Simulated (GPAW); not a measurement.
# AgO (F-43m) in GPAW: convergence with plane-wave cutoff (eV)

Aim: find how far plane-wave cutoff (eV) must go before the results for AgO settle, at PBE. This setting moves, with any that are tied to it; all else stays.

Program: GPAW 26.7.0. These are calculated values, not measurements. Logs are shortened: lines on timing, memory, paths and dates and some standing lists are left out, and cuts for length are marked. The log counts tension as positive stress, the text compression.

### 1 The crystal as given

Symmetry: F-43m, No. 216, cubic system. The conventional cell has a = 4.816 Å, b = 4.816 Å, c = 4.816 Å, α = 90.00°, β = 90.00°, γ = 90.00°. Ag (site symmetry -43m) is surrounded by 4 O at 2.09 Å. O (site symmetry -43m) has 4 Ag at 2.09 Å as nearest neighbours.

### 2 With plane-wave cutoff (eV) 300

run.py reads:

```python
from ase.dft.bandgap import bandgap
from ase.io import read, write
from ase.units import GPa
from gpaw import GPAW, PW

atoms = read('AgO.xyz')

calc = GPAW(mode=PW(300),
            xc='PBE',
            kpts={'size': (7, 7, 7), 'gamma': True},
            occupations={'name': 'fermi-dirac', 'width': 0.05},
            nbands=22,
            convergence={'density': 1e-05, 'energy': 1e-05},
            maxiter=100,
            txt='gpaw.txt')
atoms.calc = calc
energy = atoms.get_potential_energy()
forces = atoms.get_forces()
stress = atoms.get_stress()
calc.write('gs.gpw')
write('result.traj', atoms)
print(f'Energy: {energy:.6f} eV')
print('Forces (eV/A):')
print(forces.round(4))
print('Stress (GPa):', (stress / GPa).round(3))
print('Fermi level:', round(calc.get_fermi_level(), 4), 'eV')
print(f'Gap: {bandgap(calc)[0]:.4f} eV, direct: {bandgap(calc, direct=True)[0]:.4f} eV')
```

AgO.xyz reads:

```xyz
2
Lattice="0.0000000000 2.4080000000 2.4080000000 2.4080000000 0.0000000000 2.4080000000 2.4080000000 2.4080000000 0.0000000000" Properties=species:S:1:pos:R:3 pbc="T T T"
Ag     0.0000000000      0.0000000000      0.0000000000
O      3.6120000000      3.6120000000      3.6120000000
```

Potentials or basis: GPAW PAW data sets (gpaw-data 1.2.1), pw.

The run is started by

```bash
OMP_NUM_THREADS=1 python run.py
```

gpaw.txt:

```text
__  _  _
 | _ |_)|_||  |
 |__||  | ||/\| - 26.7.0

Input parameters:
  mode=PW(ecut=300.0),
  convergence={'density': 1e-05, 'energy': 1e-05},
  kpts=MonkhorstPack(size=(7, 7, 7), gamma=True),
  maxiter=100,
  nbands=22,
  occupations=Occupations(name='fermi-dirac', width=0.05),
  xc=XC(name='PBE')

Diagonalizing LCAO Hamiltonian
Converting LCAO to pw mode

                   O

       Ag

Atoms  # Å, Bohr magnetons
|   | symbol |        x |        y |        z |    initial magnetic moments |
|---|--------|----------|----------|----------|-----------------------------|
| 0 |     Ag | 0.000000 | 0.000000 | 0.000000 | ( 0.0000,  0.0000,  0.0000) |
| 1 |      O | 3.612000 | 3.612000 | 3.612000 | ( 0.0000,  0.0000,  0.0000) |

Unit cell  # Å
| periodic |        x |        y |        z |  lengths |    angles |
|----------|----------|----------|----------|----------|-----------|
|      yes | 0.000000 | 2.408000 | 2.408000 | 3.405426 | 60.000000 |
|      yes | 2.408000 | 0.000000 | 2.408000 | 3.405426 | 60.000000 |
|      yes | 2.408000 | 2.408000 | 0.000000 | 3.405426 | 60.000000 |

Number of symmetries: 24
Symmetry operations  # r_c * U_cc + t_c -> r_c
|    | kind |            matrix            |
|----|------|------------------------------|
|  0 |  E   |  1, 0, 0,  0, 1, 0,  0, 0, 1 |
|  1 |  σ   |  1, 0, 0,  0, 0, 1,  0, 1, 0 |
|  2 |  σ   |  1, 0,-1,  0, 1,-1,  0, 0,-1 |
|  3 |  C3  |  1, 0,-1,  0, 0,-1,  0, 1,-1 |
|  4 |  C3  |  1,-1, 0,  0,-1, 1,  0,-1, 0 |
|  5 |  σ   |  1,-1, 0,  0,-1, 0,  0,-1, 1 |
|  6 |  σ   |  0, 1, 0,  1, 0, 0,  0, 0, 1 |
|  7 |  C3  |  0, 1, 0,  0, 0, 1,  1, 0, 0 |
|  8 |  C2  |  0, 1,-1,  1, 0,-1,  0, 0,-1 |
|  9 |  S4  |  0, 1,-1,  0, 0,-1,  1, 0,-1 |
| 10 |  C3  |  0, 0, 1,  1, 0, 0,  0, 1, 0 |
| 11 |  σ   |  0, 0, 1,  0, 1, 0,  1, 0, 0 |
| 12 |  S4  |  0, 0,-1,  1, 0,-1,  0, 1,-1 |
| 13 |  C3  |  0, 0,-1,  0, 1,-1,  1, 0,-1 |
| 14 |  S4  |  0,-1, 1,  1,-1, 0,  0,-1, 0 |
| 15 |  C2  |  0,-1, 1,  0,-1, 0,  1,-1, 0 |
| 16 |  C3  |  0,-1, 0,  1,-1, 0,  0,-1, 1 |
| 17 |  S4  |  0,-1, 0,  0,-1, 1,  1,-1, 0 |
| 18 |  S4  | -1, 1, 0, -1, 0, 1, -1, 0, 0 |
| 19 |  C3  | -1, 1, 0, -1, 0, 0, -1, 0, 1 |
| 20 |  C3  | -1, 0, 1, -1, 1, 0, -1, 0, 0 |
| 21 |  S4  | -1, 0, 1, -1, 0, 0, -1, 1, 0 |
| 22 |  σ   | -1, 0, 0, -1, 1, 0, -1, 0, 1 |
| 23 |  C2  | -1, 0, 0, -1, 0, 1, -1, 1, 0 |

BZ-sampling:
  Number of BZ points: 343
  Number of IBZ points: 20

  Monkhorst-Pack size: [7, 7, 7]
  Monkhorst-Pack shift: [0, 0, 0]

K-points  # in reciprocal-cell coordinates
|     |                                coordinates |     weight |
|-----|--------------------------------------------|------------|
|   0 | (  0.00000000,   0.00000000,   0.00000000) | 0.00291545 |
|   1 | (  0.14285714,   0.14285714,   0.00000000) | 0.01749271 |
|   2 | (  0.14285714,   0.14285714,   0.14285714) | 0.02332362 |
|   3 | (  0.28571429,   0.14285714,   0.14285714) | 0.03498542 |
|   4 | (  0.28571429,   0.28571429,   0.00000000) | 0.01749271 |
|   5 | (  0.28571429,   0.28571429,   0.14285714) | 0.06997085 |
|   6 | (  0.28571429,   0.28571429,   0.28571429) | 0.02332362 |
|   7 | (  0.42857143,  -0.28571429,  -0.28571429) | 0.03498542 |
|   8 | (  0.42857143,   0.28571429,  -0.42857143) | 0.13994169 |
|   9 | (  0.42857143,   0.28571429,  -0.28571429) | 0.06997085 |
| ... |                                            |            |
|  19 | (  0.42857143,   0.42857143,   0.42857143) | 0.02332362 |

Plane wave coefficients: 336
Cutoff: 300.0 eV

Spin-components: 1 (collinear spins)
Bands:           22
Projectors:      11
Spin-degeneracy: 2
Datatype:        complex128

Parallelization:
  kpt:    1
  domain: 1
  band:   1

Density:
  Valence electrons: 23.0
  Components: 1
  Grid points: [14 14 14]
  Charge: 0.0  # |e|

Potential:
  Grid points: [14 14 14]

species:
  Ag:
    name:    Silver
    Z:       47.0
    valence: 17
    core:    30
    charge:  0.0  # [|e|]
    compensation charges:
      type: gauss
      rc: 0.40  # [Å]
      lmax: 2
    cutoffs:
      filter: 2.35  # [Å]
      core: 2.19  # [Å]
    projectors
    | kind |    occ | energy [eV] | rcut [Å] |
    |------|--------|-------------|----------|
    |   5s |  1.000 |      -4.401 |    1.286 |
    |   4p |  6.000 |     -58.577 |    1.328 |
    |   5p |  0.000 |      -0.738 |    1.328 |
    |   4d | 10.000 |      -7.446 |    1.180 |
    |    s |        |      22.811 |    1.286 |
    |    d |        |      19.766 |    1.180 |

    Using partial waves for Ag as LCAO basis

  O:
    name:    Oxygen
    Z:       8.0
    valence: 6
    core:    2
    charge:  0.0  # [|e|]
    compensation charges:
      type: gauss
      rc: 0.21  # [Å]
      lmax: 2
    cutoffs:
      filter: 1.17  # [Å]
      core: 0.83  # [Å]
    projectors
    | kind |    occ | energy [eV] | rcut [Å] |
    |------|--------|-------------|----------|
    |   2s |  2.000 |     -23.961 |    0.688 |
    |   2p |  4.000 |      -9.029 |    0.598 |
    |    s |        |       3.251 |    0.688 |
    |    p |        |      18.182 |    0.598 |
    |    d |        |       0.000 |    0.619 |

    Using partial waves for O as LCAO basis

Reference energy: -146638.678655  # eV

eigensolver:
  PPCG
  Converge bands: occupied
  niter=2

density mixing:
  MSR1-Mixer
  Pratt-step length: 0.05
  Maximum mixing coefficient: 0.75
  Old densities: 10
  SVD Regularization: 0.005
  Good broyden scale: 1.0
  Trust region scale: 1.0
  Backstep threshold: 4.0
  History deletion threshold: 6.0
  Fourier metric: weight=20.0, sigma=0.015

occupation numbers:
  Fermi-Dirac:
    width: 0.0500  # eV

poisson solver:
  ecut: 2400.0  # eV

xc functional:
  name: PBE with 2 nearest neighbor stencil

convergence criteria:
- Maximum integral of absolute [dens]ity change: 1e-05 electrons / valence electron
- Maximum [total energy] change in last 3 cyles: 1e-05 eV / valence electron
- Maximum integral of absolute [eigenst]ate change: 4e-08 eV^2 / valence electron
maximum number of iterations: 100

SCF iterations
|iter     | |      energy | eigst |  dens |
|---------|-|-------------|-------|-------|
|iter:   1| |   -1.129886 | -0.58 |       |
|iter:   2| |   -0.888695 | -2.98 | -1.16 |
|iter:   3| |   -0.302926 | -2.37 | -1.22 |
|iter:   4| |   -0.266425 | -3.35 | -1.70 |
|iter:   5| |   -0.258121 | -4.00 | -2.10 |
|iter:   6| |   -0.258193 | -5.74 | -2.88 |
|iter:   7| |   -0.258263c| -6.27 | -3.10 |
|iter:   8| |   -0.258265c| -8.13c| -4.30 |
|iter:   9| |   -0.258265c| -7.55c| -4.75 |
|iter:  10| |   -0.258265c| -9.19c| -5.95c|

Converged in 10 steps
Energy contributions relative to reference atoms: (reference = -146638.678655)

Energy contributions:
  Kinetic:          -7.313344
  Coulomb:          12.443081
  Zero:              0.426584
  External:          0.000000
  Xc:               -5.807988
  Entropy:          -0.013198
  Spinorbit:         0.000000
  ----------------------------
  Free energy:      -0.264864
  Extrapolated:     -0.258265

dipole moment: (-13.887260, -13.887260, -13.887260)  # |e|*Ang

Fermi level: 5.504
Eigenvalues  # (at kpt = [0.000, 0.000, 0.000])
| band index |      eig [eV] | occ [0-2] |
|------------|---------------|-----------|
|          0 |       -49.233 |     2.000 |
|        ... |               |           |
|          2 |       -49.233 |     2.000 |
|          3 |       -14.476 |     2.000 |
|          4 |        -0.709 |     2.000 |
|          5 |        -0.707 |     2.000 |
|          6 |        -0.707 |     2.000 |
|          7 |         2.132 |     2.000 |
[... 8 lines left out ...]
|         16 |        24.259 |     0.000 |
|         17 |        25.181 |     0.000 |
|        ... |               |           |
|         21 |        28.369 |     0.000 |

No gap
No difference between direct/indirect transitions

Forces  # eV/Ang
|        x |        y |        z |
|----------|----------|----------|
| -0.00000 | -0.00000 | -0.00000 |  # Ag   0
|  0.00000 | -0.00000 | -0.00000 |  # O    1

Stress tensor  # eV/Ang^3
|        x |         y |         z |
|----------|-----------|-----------|
| 0.523029 |  0.000000 |  0.000000 |
| 0.000000 |  0.523029 | -0.000000 |
| 0.000000 | -0.000000 |  0.523029 |

# Writing to gs.gpw (mode='')
```

Run time: 3.8 s. Hardware: 1 thread of Arm Neoverse V2, shared host; peak memory 0.12 GiB.

Results:

| Quantity | Value |
| --- | --- |
| Free energy | -0.2649 eV |
| Pressure | -83.8 GPa |
| Band gap on the k mesh | none (metal or under the smearing width) |

### 3 With plane-wave cutoff (eV) 350

run.py, as its differences from that of step 2:

```diff
@@ -7,3 +7,3 @@
 
-calc = GPAW(mode=PW(300),
+calc = GPAW(mode=PW(350),
             xc='PBE',
```

AgO.xyz is that of step 2.

Potentials or basis: GPAW PAW data sets (gpaw-data 1.2.1), pw.

The run is started by

```bash
OMP_NUM_THREADS=1 python run.py
```

It took 4.2 s on 1 thread of Arm Neoverse V2, shared host; peak memory 0.12 GiB.

What came out:

| Quantity | Value |
| --- | --- |
| Free energy | -3.7497 eV |
| Pressure | -48.0 GPa |
| Band gap on the k mesh | none (metal or under the smearing width) |

### 4 With plane-wave cutoff (eV) 400

run.py, as its differences from that of step 3:

```diff
@@ -7,3 +7,3 @@
 
-calc = GPAW(mode=PW(350),
+calc = GPAW(mode=PW(400),
             xc='PBE',
```

AgO.xyz is that of step 3.

The run is started by

```bash
OMP_NUM_THREADS=1 python run.py
```

It took 4.3 s on 1 thread of Arm Neoverse V2, shared host; peak memory 0.13 GiB.

Results:

- Free energy: -5.5818 eV
- Pressure: -22.0 GPa
- Band gap on the k mesh: none (metal or under the smearing width)

### 5 With plane-wave cutoff (eV) 500

run.py, as its differences from that of step 4:

```diff
@@ -7,3 +7,3 @@
 
-calc = GPAW(mode=PW(400),
+calc = GPAW(mode=PW(500),
             xc='PBE',
```

AgO.xyz is that of step 4.

The run is started by

```bash
OMP_NUM_THREADS=1 python run.py
```

Wall time 6.8 s (1 thread of Arm Neoverse V2, shared host); peak memory 0.13 GiB.

Results:

| Quantity | Value |
| --- | --- |
| Free energy | -7.0159 eV |
| Pressure | 5.7 GPa |
| Band gap on the k mesh | none (metal or under the smearing width) |

### 6 With plane-wave cutoff (eV) 600

run.py, as its differences from that of step 5:

```diff
@@ -7,3 +7,3 @@
 
-calc = GPAW(mode=PW(500),
+calc = GPAW(mode=PW(600),
             xc='PBE',
```

AgO.xyz is that of step 5.

Potentials or basis: GPAW PAW data sets (gpaw-data 1.2.1), pw.

The run is started by

```bash
OMP_NUM_THREADS=1 python run.py
```

Wall time 6.5 s (1 thread of Arm Neoverse V2, shared host); peak memory 0.14 GiB.

It converged, with:

```
Free energy            : -7.3575 eV
Pressure               : 14.8 GPa
Band gap on the k mesh : none (metal or under the smearing width)
```

### 7 With plane-wave cutoff (eV) 700

run.py, as its differences from that of step 6:

```diff
@@ -7,3 +7,3 @@
 
-calc = GPAW(mode=PW(600),
+calc = GPAW(mode=PW(700),
             xc='PBE',
```

AgO.xyz is that of step 6.

The run is started by

```bash
OMP_NUM_THREADS=1 python run.py
```

It took 10 s on 1 thread of Arm Neoverse V2, shared host; peak memory 0.15 GiB.

Results (log left out):

* Free energy: -7.4284 eV
* Pressure: 17.4 GPa
* Band gap on the k mesh: none (metal or under the smearing width)

### 8 With plane-wave cutoff (eV) 800

run.py, as its differences from that of step 7:

```diff
@@ -7,3 +7,3 @@
 
-calc = GPAW(mode=PW(700),
+calc = GPAW(mode=PW(800),
             xc='PBE',
```

AgO.xyz is that of step 7.

The run is started by

```bash
OMP_NUM_THREADS=1 python run.py
```

Wall time 12 s (1 thread of Arm Neoverse V2, shared host); peak memory 0.16 GiB.

Results (log left out):

| Item | Value |
| --- | --- |
| Free energy | -7.4399 eV |
| Pressure | 18.0 GPa |
| Band gap on the k mesh | none (metal or under the smearing width) |

### 9 With plane-wave cutoff (eV) 1000

run.py, as its differences from that of step 8:

```diff
@@ -7,3 +7,3 @@
 
-calc = GPAW(mode=PW(800),
+calc = GPAW(mode=PW(1000),
             xc='PBE',
```

AgO.xyz is that of step 8.

Potentials or basis: GPAW PAW data sets (gpaw-data 1.2.1), pw.

The run is started by

```bash
OMP_NUM_THREADS=1 python run.py
```

Run time: 13 s. Hardware: 1 thread of Arm Neoverse V2, shared host; peak memory 0.17 GiB.

It converged, with:

| Property | Result |
| --- | --- |
| Free energy | -7.4411 eV |
| Pressure | 18.1 GPa |
| Band gap on the k mesh | none (metal or under the smearing width) |

### 10 With plane-wave cutoff (eV) 1200

run.py, as its differences from that of step 9:

```diff
@@ -7,3 +7,3 @@
 
-calc = GPAW(mode=PW(1000),
+calc = GPAW(mode=PW(1200),
             xc='PBE',
```

AgO.xyz is that of step 9.

The run is started by

```bash
OMP_NUM_THREADS=1 python run.py
```

It took 19 s on 1 thread of Arm Neoverse V2, shared host; peak memory 0.19 GiB.

Results (log left out):

```yaml
Free_energy: -7.4417 eV
Pressure: 18.1 GPa
Band_gap_on_the_k_mesh: none (metal or under the smearing width)
```

### 11 The series at a glance

```csv
plane-wave cutoff (eV),"energy less the tightest run, at zero smearing (meV/atom)",pressure (GPa),SCF cycles,CPU time (s),peak memory (GiB)
300,3587.64,-83.80,10,3.8,0.12
350,1845.85,-48.01,10,4.2,0.12
400,929.92,-22.00,10,4.3,0.13
500,212.84,5.74,10,6.8,0.13
600,42.11,14.84,10,6.5,0.14
700,6.66,17.43,10,9.9,0.15
800,0.90,18.04,10,12,0.16
1000,0.29,18.13,10,13,0.17
1200,0.00,18.12,10,19,0.19
```

Against the tightest run, the energy stays within 1 meV/atom from 800 on; the pressure stays within 0.1 GPa from 800 on. The tightest run that finished is the yardstick and may itself not be fully converged.

Caveats: so large a pressure means that the cell lies far from this level's equilibrium, or that cutoff or potentials fall short; an odd number of electrons without spin polarisation forces a metal; a magnetic or distorted state may lie lower.
